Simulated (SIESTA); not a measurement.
CaHCl under changes of volume

One of the cells (17.298 Å³/atom); the others are scaled copies at fixed shape and fractional positions:

```xyz
6
Lattice="3.8765 0.0000 0.0000 0.0000 3.8765 0.0000 0.0000 0.0000 6.9064" Properties=species:S:1:pos:R:3 pbc="T T T"
Ca    1.9383    0.0000    5.8981
Ca    0.0000    1.9383    1.0083
Cl    1.9383    0.0000    2.1065
Cl    0.0000    1.9383    4.8000
H     1.9383    1.9383    0.0000
H     0.0000    0.0000    0.0000
```

* Program: SIESTA 5.4.2
* Functional: PBE
* Potentials or basis: PseudoDojo 0.4 standard (PBE files)
* Basis: DZP (energy shift 0.003 Ry; two zetas on semicore shells; d shell added on Ca)
* Grid cutoff: 800 Ry
* Energy shift: 0.003 Ry
* k mesh: 7 × 7 × 4
* Occupations: fermi-dirac, width 0.05 eV
* Spin: no spin polarisation

```csv
volume (Å³/atom),energy over the lowest point (meV/atom),pressure (GPa),gap on the mesh (eV),largest force (eV/Å)
15.941,52.20,7.7,4.23,1.413
16.280,37.37,6.3,4.27,1.328
16.619,25.33,5.1,4.31,1.246
17.298,?,?,?,?
17.637,3.31,2.0,4.41,1.029
17.976,0.00,1.1,4.44,0.962
```

What does the run at 17.298 Å³/atom give?

Energy over the lowest point 8.52 meV/atom; pressure 2.9 GPa; gap on the mesh 4.38 eV; largest force 1.097 eV/Å.

Worked out: A Birch-Murnaghan fit of order 3 (a polynomial in V^(-2/3)) to the other rows has its minimum at 18.50 Å³/atom, just outside them, with B0 = V·E''(V) = 38 GPa and B' = 4.2 at fixed shape and positions, which overstates the stiffness. It gives 8.50 meV/atom at 17.298 Å³/atom, against the run's 8.52, and -dE/dV = 2.9 GPa, against 2.9. A straight line through the other rows of the gap, of slope 1.74 eV per unit of ln V (its deformation potential), gives 4.38 eV, against the run's 4.38.

Energies are extrapolated to zero smearing.

Caveats: an odd mesh through Γ misses points on the zone boundary, where band edges often lie; the basis of atomic orbitals isn't converged, which shifts pressures, moduli and gaps; forces of over 1 eV/Å show positions far from the minimum, so gaps and moduli don't describe the material at rest (some runs).

Cost: 6 timed runs behind this (PBE single point; inputs of 6 atoms) took 84 to 97 s of wall time each (median 89 s), on one thread of Arm Neoverse V2. Launch command of the longest: `siesta CaHCl.fdf > CaHCl.out 2>&1`. The hosts were shared with other jobs, which can slow a run.
